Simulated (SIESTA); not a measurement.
## As in SIESTA: the effect of functional

As:

```
As
1.0
     2.70368    0.00000    0.00000
     0.00000    2.70368    0.00000
     0.00000    0.00000    2.70368
As
1
Cartesian
  1.3518 1.3518 1.3518
```

This isn't the form of As at room conditions, which is rhombohedral.

Alike in all runs:

- Program: SIESTA 5.4.2
- Task: relaxation of cell and atoms
- Basis: DZP (energy shift 0.003 Ry; two zetas on semicore shells)
- Grid cutoff: 500 Ry
- Energy shift: 0.003 Ry
- k mesh: 7 × 7 × 7
- Occupations: fermi-dirac, width 0.05 eV
- Spin: no spin polarisation

Each run relaxes the cell or the atoms first.

Task: One run gave: relaxed volume 22.86 Å³/atom. Which functional did it use?
A. BLYP
B. AM05
C. WC
D. revPBE
E. PBEsol

Result: A.

| functional | potentials or basis | relaxed volume (Å³/atom) |
| --- | --- | --- |
| LDA | PseudoDojo 0.4 standard (LDA files) | 19.76 |
| PBEsol | PseudoDojo 0.4 standard (PBEsol files) | 20.12 |
| AM05 | PseudoDojo 0.4 standard (PBEsol files) | 20.01 |
| WC | PseudoDojo 0.4 standard (PBEsol files) | 20.27 |
| PW91 | PseudoDojo 0.4 standard (PBE files) | 21.22 |
| revPBE | PseudoDojo 0.4 standard (PBE files) | 21.53 |
| RPBE | PseudoDojo 0.4 standard (PBE files) | 21.68 |
| BLYP | PseudoDojo 0.4 standard (PBE files) | 22.86 |

Caveats: the basis of atomic orbitals isn't converged, which shifts pressures, moduli and gaps; the potentials were made for another functional, which shifts forces and pressure (some runs); the relaxation stopped at its first step, so nothing moved (some runs); the volume moved by over 15 % (some runs).

Runs at the PBE level aren't shown here.

Run times: 8 timed runs behind this took 17 to 67 s of wall time each (median 53 s), on one thread of AMD EPYC 7R43 (Zen 3). Among them: LDA cell relaxation, 17 s; PBEsol cell relaxation, 38 s; AM05 cell relaxation, 52 s; PW91 cell relaxation, 54 s; BLYP cell relaxation, 66 s; RPBE cell relaxation, 67 s. Launch command of the longest: `siesta As.fdf > As.out 2>&1`. Each time covers all that its run computed. The hosts were shared with other jobs.
